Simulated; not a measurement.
## CuPd: from pressures at one cell to lattice constants

```
Cu Pd
1.0
     2.98042    0.00000    0.00000
     0.00000    2.98042    0.00000
     0.00000    0.00000    2.98042
Cu Pd
1 1
Direct
  0.00000 0.00000 0.00000
  0.50000 0.50000 0.50000
```

Conventional cell: a = 2.980 Å, b = 2.980 Å, c = 2.980 Å, α = 90.00°, β = 90.00°, γ = 90.00°. Cu (atom 1) is surrounded by 8 Pd at 2.58 Å. Around Pd (atom 2) lie 8 Cu at 2.58 Å.

Structure from Materials Project entry mp-1018029 (possibly hypothetical), not relaxed further.

Spin polarisation is left out, and whether a magnetic state lies lower isn't shown here.

All-electron LAPW, scalar-relativistic.

The runs use a Γ-centred 12×12×12 k mesh, Fermi–Dirac smearing of 0.08 eV, basis error target 0.25 meV/atom, no spin polarisation.

With PBEsol, a Birch–Murnaghan fit over five volumes gives V0 = 12.99 Å³/atom, B0 = 185.5 GPa and B0′ = 5.25. At the listed cell (13.24 Å³/atom) the functionals give these pressures:

```csv
functional,P (GPa)
PBEsol,-3.36
LDA,-9.34
r²SCAN,-0.14
PBE,5.68
```

Problem. Taking the stiffness at this cell, B = B0 + B0′P = 167.8 GPa, to hold for all functionals, estimate each one's zero-pressure volume for this shape.

Solution. Murnaghan's form from the cell, V0 = V (1 − B0′P/B)^(−1/B0′), gives LDA 12.61, r²SCAN 13.23, PBE 13.74 Å³/atom, against 12.99 for PBEsol; in length, LDA -1.0 %, r²SCAN +0.6 %, PBE +1.9 % from PBEsol. Each functional's own stiffness differs, by 20 to 30 % at times, and the shifts of volume are uncertain by as much.

Problem. A second PBE run at V/V(cell) = 0.96 gives 13.99 GPa. Use both PBE points to improve its estimate.

Solution. The mean modulus over that step is −ΔP/Δln V = 204 GPa. A Murnaghan curve with the same B0′ through both points has B0 = 153 GPa and V0 = 13.69 Å³/atom, which replaces the first estimate of 13.74.

Timing: 9 timed runs behind this (inputs of 2 atoms) needed 33 to 46 s of wall time each (median 39 s), on one thread (processor not recorded). The program was a development build.
